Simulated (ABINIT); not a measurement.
**SnAs: single point with LDA**

Crystal: SnAs.

```xyz
2
Lattice="0.0000 2.8259 2.8259 2.8259 0.0000 2.8259 2.8259 2.8259 0.0000" Properties=species:S:1:pos:R:3 pbc="T T T"
Sn    0.0000    0.0000    0.0000
As    2.8259    2.8259    2.8259
```

The cell isn't the ideal one: cell relaxed.

```json
{
  "Program": "ABINIT 10.8.3 (patched build)",
  "Task": "single point",
  "Functional": "LDA",
  "Potentials or basis": "HGH LDA",
  "Cutoff": "343 eV",
  "k mesh": "6 × 6 × 6",
  "Occupations": "fermi-dirac, width 0.05 eV",
  "Spin": "no spin polarisation"
}
```

| Property | Result |
| --- | --- |
| Band gap on the k mesh | none (metal or under the smearing width) |
| Valence electrons inside the program's atomic spheres | Sn 1.03; As 2.43 |

Levels at points of the mesh, in eV from the Fermi level:
| k point | band 2 | band 3 | band 4 | band 5 | band 6 | band 7 |
| --- | --- | --- | --- | --- | --- | --- |
| (0.00, 0.00, 0.00) | -2.28 | -0.80 | -0.80 | -0.80 | 5.95 | 5.95 |
| (0.50, 0.00, 0.00) | -8.47 | -0.37 | -0.37 | 1.21 | 1.61 | 1.61 |
| (0.50, 0.50, 0.00) | -5.78 | -5.36 | -3.13 | -3.13 | 2.96 | 8.11 |

Run time: 2.5 s on 1 thread of Arm Neoverse V1, with other jobs on the host, peak memory 0.09 GiB.

Caveat: HGH potentials are hard and often keep d shells in the core, so these values are rough.
